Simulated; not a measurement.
# BaSi2 (P-3m1): further runs

One crystal, BaSi2, is run at these levels: PBE; tasks: single point.

Everything below comes from runs of the program. Logs are shortened: lines on timing, memory, paths and dates and some standing lists are left out, and cuts for length are marked.

### Step 1. Starting point

The structure is trigonal, space group P-3m1 (No. 164). Conventional cell: a = 4.062 Å, b = 4.062 Å, c = 5.409 Å, α = 90.00°, β = 90.00°, γ = 120.00°. Ba (site symmetry -3m) is surrounded by 6 Si at 3.33 Å. Around Si (site symmetry 3m) lie 3 Si at 2.45 Å.

The cell is a database's computed one.

### Step 2. Single point, PBE

File input.yaml:

```yaml
crystal:
  lattice:
    - [4.0620253061, 0.0, 0.0]
    - [-2.0310126531, 3.5178171059, 0.0]
    - [0.0, 0.0, 5.40910811]
  atoms:
    - { symbol: Ba, position: [0.0, 0.0, 0.0] }
    - { symbol: Si, position: [0.3333333333, 0.6666666667, 0.43576415] }
    - { symbol: Si, position: [0.6666666667, 0.3333333333, 0.56423585] }
hamiltonian:
  xc: pbe
  pseudopotentials: { kind: paw }
kpoints:
  mp_grid: { grid: [8, 8, 5] }
scf:
  occupations: { method: gaussian, width: 0.024 }
output:
  forces: true
  stress: true
  eigenvalues: true
  write_density: true
  write_potential: true
  elf: true
  volumetric_format: npy
```

Potentials or basis: built-in PAW.

On the command line:

```sh
$ dft run input.yaml --threads 2 --pin off --max-ram 5632MiB --backend cpu --events-out ev --progress --plain --runs-dir out
```

What it wrote:

```text
Warning: RAYON_NUM_THREADS=2 ignored (pool sized by the plan → 2); use --threads N
Engine: dft, x86_64-unknown-linux-gnu
Pseudopotentials: kind: paw
Pseudopotential: Ba, paw, valence charge 10, recommended cutoff 420 eV (normal), Ba.paw
Pseudopotential: Si, paw, valence charge 4, recommended cutoff 420 eV (normal), Si.paw
Functional definition: PBE
  parameter kappa = 0.804
  parameter beta = 0.06672455060314922
  exchange = pbe_x(kappa = kappa, mu = beta*pi^2/3)
  correlation = pbe_c(beta = beta)
Crystal: 3 atoms, lattice volume = 77.293 Å³
Basis set: ecut = 420 eV, 1507 PW (Γ), exchange–correlation on 60×60×80 points (8 copies of the dense FFT grid, shifted against one another)
Bands: 13, of which v1, the nominal top of the filled ones, is band 9 counted from 1 (8 counted from 0)
Symmetry: 12 space group operations
Space group: P-3m1 (ITA 164), of the structure as read, at distance tolerance 4.3e-5 Å
k-points: 40 of 320
Non-local potential: Ba, projectors of the file, l = 0: 3, l = 1: 2, l = 2: 2, l = 3: 2
Non-local potential: Si, projectors of the file, l = 0: 2, l = 1: 2, l = 2: 2
PAW form: soft (Blöchl's): semilocal exchange-correlation on the pseudo side does not see the compensation charge
PAW one-centre angular grid: Ba, 194 points (default); XC on 64 Gauss nodes
PAW one-centre angular grid: Si, 110 points (default); XC on 64 Gauss nodes
Initial density: superposition of atomic densities (neutral atoms: chi_scale 0, normalization atom), corrected by the library's trained network
Initial wavefunctions: pseudopotential atomic-orbital guess
Functional: x = pbe(κ = 0.804, μ = 0.2195149727645171), c = pbe(β = 0.06672455060314922)
SCF iter   1: F=—  HF=-7222.276622 eV  |F-HF|=—  |Δ(HF+E_count)|=         —  Δρ=2.81e-3  dr2=1.44e-2  ethr=1.77e-3  ⟨swp⟩=7.3  Hψ=3911  notcnv=0
preconditioner: auto → Resta (q_TF=auto, 2.140 Å⁻¹)  ε∞=3.9  [insulator: Δε(μ)=0.053 eV  Ē_g=9.857 eV  σ=0.024 eV  W_gap=0.81  n_scr=20 (ndim 8)  ℏωp=16.9 eV  f_vac=0.000  D(μ)=0.66/eV (n_scr^D=2)  ε∞_Penn≈3.9]
SCF iter   2: F=—  HF=-7222.273302 eV  |F-HF|=—  |Δ(HF+E_count)|=   3.32e-3  Δρ=1.46e-3  dr2=2.92e-3  ethr=7.98e-5  ⟨swp⟩=3.0  Hψ=1180  notcnv=0  defer=2
SCF iter   3: F=—  HF=-7222.272652 eV  |F-HF|=—  |Δ(HF+E_count)|=   6.50e-4  Δρ=2.05e-4  dr2=2.78e-5  ethr=1.62e-5  ⟨swp⟩=2.1  Hψ=790  notcnv=0  defer=2
SCF iter   4: F=—  HF=-7222.272643 eV  |F-HF|=—  |Δ(HF+E_count)|=   9.51e-6  Δρ=4.69e-5  dr2=1.52e-6  ethr=1.54e-7  ⟨swp⟩=2.1  Hψ=751  notcnv=0  defer=2
iter 5 did not close the SCF: its close was put off for the readings that it lacked (scf_convergence_deferred on its scf_iter line)
SCF iter   5: F=-7222.272644 eV  HF=-7222.272644 eV  |F-HF|=4.55e-8  |Δ(HF+E_count)|=   8.59e-7  Δρ=7.93e-6  dr2=4.23e-8  ethr=8.42e-9  ⟨swp⟩=2.8  Hψ=821  notcnv=0  defer=2
SCF iter   6: F=-7222.272644 eV  HF=-7222.272644 eV  |F-HF|=1.03e-9  |Δ(HF+E_count)|=   5.01e-8  Δρ=1.32e-6  dr2=1.54e-9  ethr=2.35e-10  ⟨swp⟩=6.0  Hψ=3185  notcnv=0
SCF 1 converged in 6 iterations: F = -7222.272644 eV  dr2 = 1.54e-9
SCF converged after 6 iterations
Free energy (F): -7222.272644 eV
Harris-Foulkes:  -7222.272644 eV  (|F-HF|=1.03e-9)
Internal energy: -7222.272483 eV  (E = F + TS)
E sigma→0 (E₀):  -7222.272564 eV
Entropy (-TS):   -0.000160 eV (-0.053 meV/atom)
Fermi energy:    8.633502 eV
--- Per-component energies (eV) ---
  E_band       = -23.002430
  E_kinetic    = 248.783077
  E_local      = -294.974215  (includes V_loc(G=0)·N_el)
  E_nonlocal   = 108.404852
  E_hartree    = 92.467263
  E_xc         = -278.850335
  E_vxc        = -229.768291  (∫ρ·V_xc dr)
  E_paw        = -6251.038943  (= ΣΔE_a)
  E_vpaw       = -40.382366  (= ΣTr[D̂ρ^β])
  E_aug_tail   = 0.000011  (compensation charges beyond the density's cutoff)
  E_ewald      = -847.064194
  E_smearing   = -0.000160  (= −TS)
  E_closure    = 0.000000  (closes the sum)
  Σ components = -7222.272644   (vs F -7222.272644, Δ=0.00e0)
--- Forces (eV/Å), atoms counted from 1 ---
  atom   1  Ba     0.00000000     0.00000000     0.00000000
  atom   2  Si     0.00000000    -0.00000000    -0.08722137
  atom   3  Si    -0.00000000     0.00000000     0.08722137
  max |Σ_I F_I| component: 2.78e-17 eV/Å
--- Stress (GPa, compression-positive) ---
       -0.042878       0.000000       0.000000
        0.000000      -0.042878      -0.000000
        0.000000      -0.000000      -0.786623
  P = ⅓ Tr σ = -0.2908 GPa (-2.908 kbar)
--- Band table (eV; the first three rows and the last of 40) ---
  k-point 0: bands = ["-19.1999", "-4.6781", "-4.0547", "-4.0547", "-2.2589", "5.6260", "6.9080", "6.9080", "7.5082", "8.9211", "10.6497", "10.6497", "11.9611"]
  k-point 1: bands = ["-19.1990", "-4.8371", "-4.0527", "-4.0527", "-1.9406", "4.9330", "6.9671", "6.9671", "8.1874", "9.0046", "10.1782", "10.1782", "11.5610"]
  k-point 2: bands = ["-19.1975", "-5.0459", "-4.0495", "-4.0495", "-1.4343", "4.1044", "7.0741", "7.0741", "8.9065", "9.5145", "9.6869", "9.6869", "10.8958"]
  k-point 39: bands = ["-19.0934", "-4.8191", "-4.5682", "-4.5037", "0.1750", "1.0219", "4.6168", "7.0144", "7.2141", "10.6629", "11.3683", "11.5715", "11.7466"]
```

v_z.tsv:

```text
# z_ang	v_es[eV]	v_tot[eV]
# format = dft-planar-average/11
# xc	pbe
# density_cutoff_ev	1680
# datasets	Ba=:simpson_from_first_knot:soft	Si=:simpson_from_first_knot:soft
# lattice	4.062025306	0.000000000	0.000000000
# lattice	-2.031012653	3.517817106	0.000000000
# lattice	0.000000000	0.000000000	5.409108110
# sites	3
# site	56	0.000000000	0.000000000	0.000000000
# site	14	-0.000000000	2.345211404	2.357095398
# site	14	2.031012653	1.172605702	3.052012712
0.000000	-1.518266e0	-1.215745e1
0.135228	-1.305300e0	-1.187618e1
0.270455	-6.813502e-1	-1.105104e1
0.405683	3.154419e-1	-9.737650e0
0.540911	1.629765e0	-8.024236e0
0.676139	3.184528e0	-6.041082e0
[... 32 lines left out ...]
5.138653	-6.813502e-1	-1.105104e1
5.273880	-1.305300e0	-1.187618e1
```

Run time: 0.67 s. Hardware: 2 threads of AMD EPYC 9R45 (Zen 5), shared host; peak memory 0.4 GiB.

What came out:

* Free energy: -7222.2726 eV
* Pressure: -0.3 GPa
* Largest force: 0.087 eV/Å
* Band gap on the k mesh: none (metal or under the smearing width)

Forces in eV/Å, atoms in the order of the input:
```
Ba   0.000  0.000  0.000
Si   0.000  0.000 -0.087
Si   0.000  0.000  0.087
```

Spin-orbit coupling is left out, which matters for the levels of Ba.

### Step 3. Single point, PBE

input.yaml, as its differences from that of step 2:

```diff
@@ -15,3 +15,3 @@
 scf:
-  occupations: { method: gaussian, width: 0.024 }
+  occupations: { method: gaussian, width: 0.025 }
 output:
```

Potentials or basis: built-in PAW.

On the command line:

```sh
$ dft run input.yaml --threads 2 --pin off --max-ram 5632MiB --backend cpu --events-out ev --progress --plain --runs-dir out
```

What it wrote:

```text
Warning: RAYON_NUM_THREADS=2 ignored (pool sized by the plan → 2); use --threads N
[... 9 set-up lines as earlier in the session ...]
Crystal: 3 atoms, lattice volume = 77.293 Å³
Basis set: ecut = 420 eV, 1507 PW (Γ), exchange–correlation on 60×60×80 points (8 copies of the dense FFT grid, shifted against one another)
Bands: 13, of which v1, the nominal top of the filled ones, is band 9 counted from 1 (8 counted from 0)
[... 2 set-up lines as earlier in the session ...]
k-points: 40 of 320
[... 8 set-up lines as earlier in the session ...]
SCF iter   1: F=—  HF=-7222.276634 eV  |F-HF|=—  |Δ(HF+E_count)|=         —  Δρ=2.81e-3  dr2=1.44e-2  ethr=1.77e-3  ⟨swp⟩=7.3  Hψ=3910  notcnv=0
preconditioner: auto → Resta (q_TF=auto, 2.140 Å⁻¹)  ε∞=3.9  [insulator: Δε(μ)=0.053 eV  Ē_g=9.857 eV  σ=0.025 eV  W_gap=0.80  n_scr=20 (ndim 8)  ℏωp=16.9 eV  f_vac=0.000  D(μ)=0.66/eV (n_scr^D=2)  ε∞_Penn≈3.9]
SCF iter   2: F=—  HF=-7222.273308 eV  |F-HF|=—  |Δ(HF+E_count)|=   3.33e-3  Δρ=1.46e-3  dr2=2.92e-3  ethr=7.98e-5  ⟨swp⟩=3.0  Hψ=1179  notcnv=0  defer=2
SCF iter   3: F=—  HF=-7222.272659 eV  |F-HF|=—  |Δ(HF+E_count)|=   6.49e-4  Δρ=2.06e-4  dr2=2.78e-5  ethr=1.62e-5  ⟨swp⟩=2.0  Hψ=761  notcnv=0  defer=2
SCF iter   4: F=—  HF=-7222.272650 eV  |F-HF|=—  |Δ(HF+E_count)|=   9.79e-6  Δρ=4.68e-5  dr2=1.51e-6  ethr=1.54e-7  ⟨swp⟩=2.1  Hψ=752  notcnv=0  defer=2
iter 5 did not close the SCF: its close was put off for the readings that it lacked (scf_convergence_deferred on its scf_iter line)
SCF iter   5: F=-7222.272650 eV  HF=-7222.272650 eV  |F-HF|=4.56e-8  |Δ(HF+E_count)|=   8.57e-7  Δρ=7.94e-6  dr2=4.24e-8  ethr=8.41e-9  ⟨swp⟩=2.8  Hψ=821  notcnv=0  defer=2
SCF iter   6: F=-7222.272650 eV  HF=-7222.272650 eV  |F-HF|=1.03e-9  |Δ(HF+E_count)|=   5.05e-8  Δρ=1.32e-6  dr2=1.55e-9  ethr=2.36e-10  ⟨swp⟩=6.2  Hψ=3299  notcnv=0
SCF 1 converged in 6 iterations: F = -7222.272650 eV  dr2 = 1.55e-9
SCF converged after 6 iterations
Free energy (F): -7222.272650 eV
Harris-Foulkes:  -7222.272650 eV  (|F-HF|=1.03e-9)
Internal energy: -7222.272482 eV  (E = F + TS)
E sigma→0 (E₀):  -7222.272566 eV
Entropy (-TS):   -0.000168 eV (-0.056 meV/atom)
Fermi energy:    8.634157 eV
--- Per-component energies (eV) ---
  E_band       = -23.002418
  E_kinetic    = 248.783083
  E_local      = -294.974232  (includes V_loc(G=0)·N_el)
  E_nonlocal   = 108.404859
  E_hartree    = 92.467273
  E_xc         = -278.850338
  E_vxc        = -229.768295  (∫ρ·V_xc dr)
  E_paw        = -6251.038945  (= ΣΔE_a)
  E_vpaw       = -40.382367  (= ΣTr[D̂ρ^β])
  E_aug_tail   = 0.000011  (compensation charges beyond the density's cutoff)
  E_ewald      = -847.064194
  E_smearing   = -0.000168  (= −TS)
  E_closure    = 0.000000  (closes the sum)
  Σ components = -7222.272650   (vs F -7222.272650, Δ=0.00e0)
--- Forces (eV/Å), atoms counted from 1 ---
  atom   1  Ba     0.00000000     0.00000000     0.00000000
  atom   2  Si     0.00000000    -0.00000000    -0.08723987
  atom   3  Si    -0.00000000     0.00000000     0.08723987
  max |Σ_I F_I| component: 1.85e-17 eV/Å
--- Stress (GPa, compression-positive) ---
       -0.042866      -0.000000       0.000000
       -0.000000      -0.042866      -0.000000
        0.000000      -0.000000      -0.786620
  P = ⅓ Tr σ = -0.2908 GPa (-2.908 kbar)
--- Band table (eV; the first three rows and the last of 40) ---
  k-point 0: bands = ["-19.1999", "-4.6781", "-4.0547", "-4.0547", "-2.2589", "5.6261", "6.9080", "6.9080", "7.5082", "8.9211", "10.6497", "10.6497", "11.9611"]
  k-point 1: bands = ["-19.1990", "-4.8371", "-4.0527", "-4.0527", "-1.9406", "4.9330", "6.9671", "6.9671", "8.1875", "9.0046", "10.1782", "10.1782", "11.5610"]
  k-point 2: bands = ["-19.1975", "-5.0459", "-4.0495", "-4.0495", "-1.4343", "4.1044", "7.0741", "7.0741", "8.9065", "9.5145", "9.6869", "9.6869", "10.8958"]
  k-point 39: bands = ["-19.0934", "-4.8191", "-4.5682", "-4.5037", "0.1750", "1.0219", "4.6167", "7.0144", "7.2141", "10.6629", "11.3683", "11.5715", "11.7466"]
```

rho_z.tsv:

```text
# z_ang	rho[e/angstrom^3]
# format = dft-planar-average/11
# lattice	4.062025306	0.000000000	0.000000000
# lattice	-2.031012653	3.517817106	0.000000000
# lattice	0.000000000	0.000000000	5.409108110
# sites	3
# site	56	0.000000000	0.000000000	0.000000000
# site	14	-0.000000000	2.345211404	2.357095398
# site	14	2.031012653	1.172605702	3.052012712
0.000000	3.611950e-1
0.135228	3.607051e-1
0.270455	3.573310e-1
0.405683	3.454283e-1
0.540911	3.184690e-1
0.676139	2.756181e-1
[... 32 lines left out ...]
5.138653	3.573310e-1
5.273880	3.607051e-1
```

v_z.tsv:

```text
# z_ang	v_es[eV]	v_tot[eV]
# format = dft-planar-average/11
# xc	pbe
# density_cutoff_ev	1680
# datasets	Ba=:simpson_from_first_knot:soft	Si=:simpson_from_first_knot:soft
# lattice	4.062025306	0.000000000	0.000000000
# lattice	-2.031012653	3.517817106	0.000000000
# lattice	0.000000000	0.000000000	5.409108110
# sites	3
# site	56	0.000000000	0.000000000	0.000000000
# site	14	-0.000000000	2.345211404	2.357095398
# site	14	2.031012653	1.172605702	3.052012712
0.000000	-1.518263e0	-1.215745e1
0.135228	-1.305298e0	-1.187617e1
0.270455	-6.813475e-1	-1.105104e1
0.405683	3.154447e-1	-9.737647e0
0.540911	1.629768e0	-8.024233e0
0.676139	3.184531e0	-6.041079e0
[... 32 lines left out ...]
5.138653	-6.813475e-1	-1.105104e1
5.273880	-1.305298e0	-1.187617e1
```

Run time: 0.59 s. Hardware: 2 threads of AMD EPYC 9R45 (Zen 5), shared host; peak memory 0.43 GiB.

What came out:

| Item | Value |
| --- | --- |
| Free energy | -7222.2727 eV |
| Pressure | -0.3 GPa |
| Largest force | 0.087 eV/Å |
| Band gap on the k mesh | none (metal or under the smearing width) |

Forces on the atoms (eV/Å):
```
Ba   0.000  0.000  0.000
Si   0.000  0.000 -0.087
Si   0.000  0.000  0.087
```

Stress tensor (GPa, compression positive):
```
-0.04  0.00  0.00
 0.00 -0.04  0.00
 0.00  0.00 -0.79
```

Spin-orbit coupling is left out, which matters for the levels of Ba.
